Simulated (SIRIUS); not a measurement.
AlAs under changes of volume

One of the cells (18.949 Å³/atom); the others are scaled copies at fixed shape and fractional positions:

```
As Al
1.0
     0.00000    2.66600    2.66600
     2.66600    0.00000    2.66600
     2.66600    2.66600    0.00000
As Al
1 1
Direct
  0.00000 0.00000 0.00000
  0.50000 0.50000 0.50000
```

Measurements of this composition are mostly on another form, of space group No. 216.

- Program: SIRIUS 7.10.0
- Functional: PBEsol
- Potentials or basis: PseudoDojo 0.4.1 PBEsol standard (scalar relativistic)
- Cutoff: 1152 eV
- Density cutoff: 4606 eV
- k mesh: 9 × 9 × 9
- Occupations: fermi-dirac, width 0.05 eV
- Spin: no spin polarisation

| volume (Å³/atom) | energy over the lowest point (meV/atom) | pressure (GPa) |
| --- | --- | --- |
| 17.462 | 4.48 | 3.1 |
| 17.834 | 0.00 | 1.0 |
| 18.206 | ? | ? |
| 18.949 | 12.10 | -4.0 |
| 19.320 | 23.12 | -5.3 |
| 19.692 | 36.98 | -6.5 |

What does the run at 18.206 Å³/atom give?

Energy over the lowest point 0.11 meV/atom; pressure -0.9 GPa.

Worked out: A Birch-Murnaghan fit of order 3 (a polynomial in V^(-2/3)) to the other rows has its minimum at 18.01 Å³/atom with B0 = V·E''(V) = 91 GPa and B' = 4.8. It gives 0.11 meV/atom at 18.206 Å³/atom, against the run's 0.11, and -dE/dV = -1.0 GPa, against -0.9.

Energies are extrapolated to zero smearing.

Timing: 6 timed runs behind this (PBEsol single point; inputs of 2 atoms) took 47 to 51 s of wall time each (median 48 s), on one thread of Arm Neoverse V1. The hosts were shared with other jobs.
